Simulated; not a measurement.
A sound run on NiBi (Cmcm), volume scaled by 0.8, no spin polarisation (DFT, PBE, PAW with the program's default frozen-core files, scalar-relativistic):

```yaml
crystal:
  lattice:
    - [1.5722453856, -4.3667603588, 0.0]
    - [1.5722453856, 4.3667603588, 0.0]
    - [0.0, 0.0, 3.4892679898]
  atoms:
    - { symbol: Ni, position: [0.5788, 0.4212, 0.25] }
    - { symbol: Ni, position: [0.4212, 0.5788, 0.75] }
    - { symbol: Bi, position: [0.8586, 0.1414, 0.25] }
    - { symbol: Bi, position: [0.1414, 0.8586, 0.75] }
kpoints:
  mp_grid: { grid: [11, 11, 9] }
scf:
  occupations: { method: fermi_dirac, width: 0.05 }
  lower_state_search: "off"
hamiltonian:
  xc: pbe
  pseudopotentials: { kind: paw }
output:
  forces: true
  stress: true
  eigenvalues: true
```

It converged in 7 iterations. The run has no spin polarisation. Pressure 139.48 GPa.

The input is then changed, output keys apart:

```diff
-  mp_grid: { grid: [11, 11, 9] }
+  mp_grid: { grid: [6, 6, 4] }
+basis:
+  ecutrho_ratio: 6
```

Q: What does the program do with it?

A: The run converged. Free energy -36464.4055 eV against -36464.3853 eV, cell moment 0.00 μB, pressure 139.49 GPa. These settings were drawn wide on purpose, so the numbers show their effect and aren't offered as converged values.
```
Engine: dft
Pseudopotentials: kind: paw
Pseudopotential: Ni, paw, valence charge 18, recommended cutoff 420 eV (normal), Ni.paw
Pseudopotential: Bi, paw, valence charge 15, recommended cutoff 420 eV (normal), Bi.paw
Functional definition: PBE
  parameter kappa = 0.804
  parameter beta = 0.06672455060314922
  exchange = pbe_x(kappa = kappa, mu = beta*pi^2/3)
  correlation = pbe_c(beta = beta)
Crystal: 4 atoms, lattice volume = 47.912 Å³
Basis set: ecut = 420 eV, 925 PW (Γ), exchange–correlation on 80×80×60 points (8 copies of the dense FFT grid, shifted against one another)
Bands: 40, of which v1, the nominal top of the filled ones, is band 33 counted from 1 (32 counted from 0)
Symmetry: 8 space group operations
Space group: Cmcm (ITA 63), of the structure as read, at distance tolerance 3.6e-5 Å
k-points: 39 of 144
Non-local potential: Ni, projectors of the file, l = 0: 3, l = 1: 2, l = 2: 3, l = 3: 1
Non-local potential: Bi, projectors of the file, l = 0: 2, l = 1: 2, l = 2: 2, l = 3: 2
PAW form: soft (Blöchl's): semilocal exchange-correlation on the pseudo side does not see the compensation charge
[...]
  Σ components = -36464.405450   (vs F -36464.405450, Δ=0.00e0)
--- Forces (eV/Å), atoms counted from 1 ---
  atom   1  Ni     0.00000000    -1.38130136     0.00000000
  atom   2  Ni     0.00000000     1.38130136     0.00000000
  atom   3  Bi     0.00000000     1.32073530     0.00000000
  atom   4  Bi     0.00000000    -1.32073530     0.00000000
  max |Σ_I F_I| component: 2.22e-16 eV/Å
--- Stress (GPa, compression-positive) ---
      137.819832       0.000000       0.000000
        0.000000     138.271041       0.000000
        0.000000       0.000000     142.390307
  P = ⅓ Tr σ = 139.4937 GPa (1394.937 kbar)
--- Band table (eV; the first three rows and the last of 39) ---
  k-point 0: bands = ["-77.3598", "-77.3105", "-37.9133", "-37.8986", "-37.8434", "-37.7992", "-37.7721", "-37.6833", "2.3900", "2.3913", "2.4690", "2.5434", "2.7046", "2.7385", "2.8745", "2.8951", "2.9144", "3.2136", "8.4019", "15.2998", "18.1816", "22.0317", "22.2361", "22.5020", "22.6757", "22.7774", "22.9962", "23.0962", "24.0417", "24.3454", "24.4570", "25.2392", "28.1564", "28.5904", "29.647 …
  k-point 1: bands = ["-77.3525", "-77.3177", "-37.9250", "-37.9102", "-37.8373", "-37.8061", "-37.7467", "-37.6883", "2.3371", "2.5199", "2.5475", "2.6264", "2.6264", "2.6368", "2.9158", "2.9666", "2.9888", "3.0805", "9.2737", "14.5979", "19.0982", "19.9565", "21.8852", "22.1772", "22.2114", "22.6107", "23.1696", "23.3587", "23.9869", "24.1103", "24.3101", "24.8207", "28.6027", "28.6043", "30.309 …
  k-point 2: bands = ["-77.3350", "-77.3350", "-37.9276", "-37.9276", "-37.8221", "-37.8221", "-37.7088", "-37.7088", "2.4097", "2.4097", "2.5764", "2.5764", "2.8017", "2.8017", "2.8557", "2.8557", "3.0358", "3.0358", "11.7521", "11.7521", "20.5058", "20.5058", "21.5001", "21.5001", "21.8471", "21.8471", "22.5716", "22.5716", "24.2145", "24.2145", "24.3127", "24.3127", "27.4687", "27.4687", "32.45 …
  k-point 38: bands = ["-77.3350", "-77.3350", "-37.9287", "-37.9287", "-37.8220", "-37.8220", "-37.7086", "-37.7086", "2.4835", "2.4835", "2.6295", "2.6295", "2.6616", "2.6616", "2.9323", "2.9323", "2.9376", "2.9376", "12.9559", "12.9559", "16.3827", "16.3827", "22.2311", "22.2311", "22.4133", "22.4133", "22.9375", "22.9375", "24.0892", "24.0892", "24.8870", "24.8870", "30.8536", "30.8536", "32.4 …
```

Run times: of two timed runs behind this (inputs of 4 atoms), the shorter needed 1.3 s of wall time and the longer 4.3 s, on 2 threads of Intel Xeon 6975P-C (Granite Rapids). Launch command: `dft run input.yaml --threads 2 --pin off --max-ram 6144MiB --backend cpu --events-out ev --progress --plain --runs-dir out`. The hosts were shared, and the program was a development build.
